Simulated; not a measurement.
**SrAg5: do energies and stresses tell the same story?**

Method: DFT PBEsol, scalar-relativistic, plane waves, PAW.

Cutoff 420 eV; k points 6×6×8 on the computed 6-atom cell (Γ-centred); Gaussian smearing, width 0.10 eV; no spin polarisation.

Relaxed cell: P6/mmm, a = 5.601 Å, b = 5.601 Å, c = 4.598 Å, α = 90.00°, β = 90.00°, γ = 120.00°, 6 atoms in the primitive cell. Whether it is the stable form of this composition wasn't checked.

Energies at zero smearing and pressures from the stress tensor, at volumes with shape and atoms relaxed:
```csv
V (Å³/atom),E − E(first) (meV/atom),P (GPa)
18.324,0.00,13.75
18.948,-44.49,9.26
19.573,-73.09,5.58
20.198,-88.65,2.52
20.822,-93.35,-0.01
21.447,-89.04,-2.10
22.072,-77.30,-3.83
22.905,-52.52,-5.63
```

Question: Check P = −dE/dV between neighbouring volumes, and get the bulk modulus from the pressures alone.

Answer: With 1 eV/Å³ = 160.2 GPa:
| middle V (Å³/atom) | −ΔE/ΔV (GPa) | mean P (GPa) |
| --- | --- | --- |
| 18.636 | 11.410 | 11.505 |
| 19.261 | 7.337 | 7.420 |
| 19.885 | 3.991 | 4.051 |
| 20.510 | 1.206 | 1.259 |
| 21.135 | -1.107 | -1.054 |
| 21.759 | -3.009 | -2.969 |
| 22.488 | -4.768 | -4.732 |

The two differ by 0.10 GPa at most. The mean of two end pressures misses the average over a step by about ΔV² P″/12, up to 0.07 GPa here; with that taken off 0.02 GPa remains. Around V = 20.822 Å³/atom, the two neighbours give B = −V ΔP/ΔV = 20.822 × 4.63 / 1.249 = 77.1 GPa, against B0 = 76.5 GPa from the Birch–Murnaghan fit of the energies.

Cost: 9 runs of about 9.7 core-minutes in all, on Arm Neoverse V1 (shared hosts).